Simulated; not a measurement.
InAgS$_{2}$: what changed settings do

The reference input for the program (plane-wave DFT with PAW):

```yaml
crystal:
  lattice:
    - [1.8799455725, 1.0853870823, 6.4547556852]
    - [-1.8799455725, 1.0853870823, 6.4547556852]
    - [0.0, -2.1707741647, 6.4547556852]
  atoms:
    - { symbol: In, position: [0.0, 0.0, 0.0] }
    - { symbol: Ag, position: [0.5, 0.5, 0.5] }
    - { symbol: S, position: [0.735, 0.735, 0.735] }
    - { symbol: S, position: [0.265, 0.265, 0.265] }
basis:
  ecutwfc: 420
kpoints:
  mp_grid: { grid: [6, 6, 6] }
hamiltonian:
  xc: pbe
scf:
  occupations: { method: gaussian, width: 0.1 }
output:
  forces: true
  stress: true
  eigenvalues: true
```

Command:

```bash
dft run input.yaml --threads 1 --pin off --max-ram 1331MiB --backend cpu --events-out ev --progress --plain --runs-dir out
```

The run converges in 6 SCF iterations on 32 irreducible k-points: pressure 7.19 GPa, largest force 1.900 eV/Å, gap on the sampled k-points 0.65 eV.

Settings here are deliberately varied, not converged. Each trial's input is given as a difference from the reference's; energies are extrapolated to zero smearing where there is one, and pressure is positive in compression.

Question: Trial 1:

```diff
-basis:
-  ecutwfc: 420
+basis: {}
 kpoints:
-  mp_grid: { grid: [6, 6, 6] }
+  mp_grid: { kspacing: 0.52 }
 hamiltonian:
-  xc: pbe
+  xc: pw92
+  hubbard:
+    sites: [{ species: In, l: d, u_eff: 4.0 }]
+    projectors: ortho-atomic
 scf:
+  n_extra_bands: 2
```

What does the program give?

Answer: The run converges in 8 SCF iterations on 13 irreducible k-points: pressure 0.40 GPa, largest force 1.806 eV/Å, gap on the sampled k-points 0.50 eV. Under a U the state reached may not be the lowest.

Question: Trial 2:

```diff
 basis:
-  ecutwfc: 420
+  ecutwfc: 550
+  ecutrho_ratio: 3
 kpoints:
-  mp_grid: { grid: [6, 6, 6] }
+  mp_grid: { grid: [3, 3, 3] }
 hamiltonian:
-  xc: pbe
+  xc: r2scan
 scf:
+  mixing: { algorithm: anderson, beta: 0.5, preconditioner: local_kerker }
+  convergence: { dr2_threshold: "1e-7 eV" }
+  max_iter: 87
```

What does the program give?

Answer: The run converges in 8 SCF iterations on 6 irreducible k-points: pressure 6.02 GPa, largest force 1.728 eV/Å, gap on the sampled k-points 1.63 eV. It warns that the density cutoff lies under the recommended one; that the SCF threshold is loose for the stress.

Question: Trial 3:

```diff
 basis:
-  ecutwfc: 420
+  ecutwfc: 210
```

What does the program give?

Answer: The run converges in 7 SCF iterations on 32 irreducible k-points: energy 3.17 eV per atom above the reference, pressure 7.14 GPa (unreliable at so low a cutoff), largest force 1.771 eV/Å (unreliable too), gap on the sampled k-points 0.73 eV. It warns that the cutoff lies under the recommended one, 420 eV for these potentials.

Time and hardware: 4 timed runs behind this (inputs of 4 atoms) needed 2.2 to 8.3 s of wall time each, on one thread (processor not recorded). Among them: PBE single point (2 runs), 2.2 to 5.3 s each; r2SCAN single point, 8.3 s. This isn't a like-for-like benchmark. The program was a development build.
